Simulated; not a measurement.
# Ge (diamond type): a single-point run

The task is a single-point run on Ge (diamond type). The structure is shown as the input types it.

Method: DFT, PBEsol, PAW with the program's default frozen-core files, scalar-relativistic.

**The experiment to reproduce.**

The values are for bulk germanium in the cubic diamond structure (Fd-3m); all but the Raman line are taken from reference works and serve as general guides rather than fine tests. The room-temperature lattice constant is 0.5658 nm [5] and the density at 298 K is 5.3234 g/cm³ [6]; the two agree to within 0.1%. At room temperature the linear thermal expansion coefficient is 5.8 × 10⁻⁶ /K and the specific heat is 0.31 J/(g K) [7]. The room-temperature elastic constants are C11 = 1.289, C12 = 0.483 and C44 = 0.671, in units of 10¹² dyn/cm² [3]. Coherent inelastic neutron scattering at room temperature puts the zone-centre optical phonon at 9.02 ± 0.02 THz [1]. Micro-Raman scattering with 488 nm excitation gives 301 cm⁻¹ for the same mode in a bulk reference sample [8], which agrees within the neutron uncertainty. At X the neutron frequencies are 2.38 ± 0.02 THz (TA), 7.14 ± 0.02 THz (the degenerate LA/LO mode) and 8.17 ± 0.03 THz (TO) [1]. At L they are 1.87 ± 0.02 THz (TA), 6.63 ± 0.04 THz (LA), 7.27 ± 0.02 THz (the optical mode of L1 symmetry) and 8.55 ± 0.03 THz (TO) [1].

The fundamental gap is indirect, from Γ8 to L6, and magnetotransmission at 1.5 K gives 0.744 ± 0.001 eV [4]. The 1S indirect exciton, measured at 2.1 and 5.1 K, lies at 0.74046 ± 0.00003 eV [4], lower by the exciton binding energy of roughly 4 meV, so it is not itself the band gap. The direct gap at Γ, from magnetoabsorption, is 0.898 ± 0.001 eV at 1.5 K and 0.805 ± 0.001 eV at 293 K [4], a fall of 0.093 eV on warming. Electroreflectance at 10 K gives a valence-band spin-orbit splitting of 0.297 eV [4]. A static calculation without spin-orbit coupling misses the rise of the valence-band top by a third of this splitting, about 0.1 eV, as well as the zero-point lowering of the gaps, and both omissions make its gaps larger. The pressure coefficients are 5 × 10⁻⁶ eV cm²/kgf for the indirect gap and 12 × 10⁻⁶ eV cm²/kgf for the direct gap [9], or about 0.05 and 0.12 eV/GPa. The static dielectric constant at room temperature is 16.0 [7].

Cyclotron and magnetophonon resonance over 30–100 K give electron masses at the L minimum of 0.0807 ± 0.0008 m0 (transverse) and 1.57 ± 0.03 m0 (longitudinal) [2]. At 30 K the electron mass at Γ is 0.0380 ± 0.0005 m0 from piezomagnetoreflectance, and the split-off hole mass is 0.095 ± 0.007 m0 from piezomagnetoabsorption [2]. Cyclotron resonance at 4 K, with the field along [100], [110] and [111] in turn, gives heavy-hole masses of 0.284 ± 0.001, 0.352 ± 0.004 and 0.376 ± 0.001 m0, and light-hole masses of 0.0438 ± 0.0003, 0.0430 ± 0.0003 and 0.0426 ± 0.0002 m0 [2]. These hole masses describe orbits around the field direction, not the band curvature along it.

Sources

[1] a printed reference work, on heat capacities and phonon frequencies of group IV semiconductors
[2] a printed reference work, on effective masses and transport in group IV semiconductors
[3] a printed reference work, on silicon and semiconductor properties for mechanical sensors
[4] a printed reference work, on band gaps and excitons of Group IV semiconductors
[5] a printed reference work, on introduction to compound semiconductors and their properties
[6] a printed reference work, on unit conversions and silicon and germanium properties
[7] a printed reference work, on semiconductor property tables for germanium, silicon, gallium arsenide
[8] "Defect-free high Sn-content GeSn on insulator grown by rapid melting growth" (2016, doi:10.1038/srep38386)
[9] a printed reference work, on pressure dependence of semiconductor energy gaps

The values used for the comparison:

“Electronic and optical properties of SixGe1-x-ySny alloys lattice-matched to Ge”, 2021, arxiv:2109.02782 reports, for a bulk crystal of Ge at 300 K: band gap 0.807 eV (direct).

The results are compared with them further down.

**1. Starting point**

Symmetry: Fd-3m, No. 227, cubic system. Conventional cell: a = 5.676 Å, b = 5.676 Å, c = 5.676 Å, α = 90.00°, β = 90.00°, γ = 90.00°. Around Ge (site symmetry -43m) lie 4 Ge at 2.46 Å.

Structure file:

```
CELL_PARAMETERS angstrom
0.00000 2.83780 -2.83780
-2.83780 0.00000 2.83780
5.67561 5.67561 5.67561
ATOMIC_POSITIONS crystal
Ge 0.33333 0.66667 0.20833
Ge 0.66667 0.33333 0.54167
Ge 0.00000 0.00000 0.87500
Ge 0.00000 0.00000 0.12500
Ge 0.33333 0.66667 0.45833
Ge 0.66667 0.33333 0.79167
```

**2. The run**

input.yaml

```yaml
crystal:
  lattice:
    - [0.0, 2.8378036876, -2.8378036876]
    - [-2.8378036876, 0.0, 2.8378036876]
    - [5.6756073753, 5.6756073753, 5.6756073753]
  atoms:
    - { symbol: Ge, position: [0.333333333, 0.666666667, 0.208333333] }
    - { symbol: Ge, position: [0.666666667, 0.333333333, 0.541666667] }
    - { symbol: Ge, position: [0.0, 0.0, 0.875] }
    - { symbol: Ge, position: [0.0, 0.0, 0.125] }
    - { symbol: Ge, position: [0.333333333, 0.666666667, 0.458333333] }
    - { symbol: Ge, position: [0.666666667, 0.333333333, 0.791666667] }
kpoints:
  mp_grid: { grid: [7, 7, 3] }
scf:
  occupations: { method: fermi_dirac, width: 0.02 }
  max_iter: 60
hamiltonian:
  xc: pbesol
  pseudopotentials: { kind: paw }
output:
  forces: true
  stress: true
  eigenvalues: true
magnetization:
  spin_polarized: true
  initial_magnetization: 1
```

Started as:

```console
dft run input.yaml --threads 2 --pin off --max-ram 4096MiB --backend cpu --events-out ev --progress --plain --runs-dir out
```

**Question.** How will this run end, and is anything wrong with its input?

The program finished normally, with warnings (seeded moment not kept). Its log warns: «the starting moments were not kept: the SCF closed with an absolute magnetisation of 2.3e-6 μB, where they sum to 1 μB in size (6 sites) ...»

The suspect setting: magnetization.spin_polarized is true; magnetization.initial_magnetization is 1. What could go wrong: unrealistic starting moment. The run ends with a total moment of 0.00 μB. It still converged here, which does not make the setting sound.

To check: delete magnetization.spin_polarized and magnetization.initial_magnetization (the default then holds).

Of two timed runs behind this (inputs of 6 atoms), the shorter took 1.9 s of wall time and the longer 5.9 s, on 2 threads of Intel Xeon 6975P-C (Granite Rapids). The hosts were shared, so the times are rough. The program was a development build.
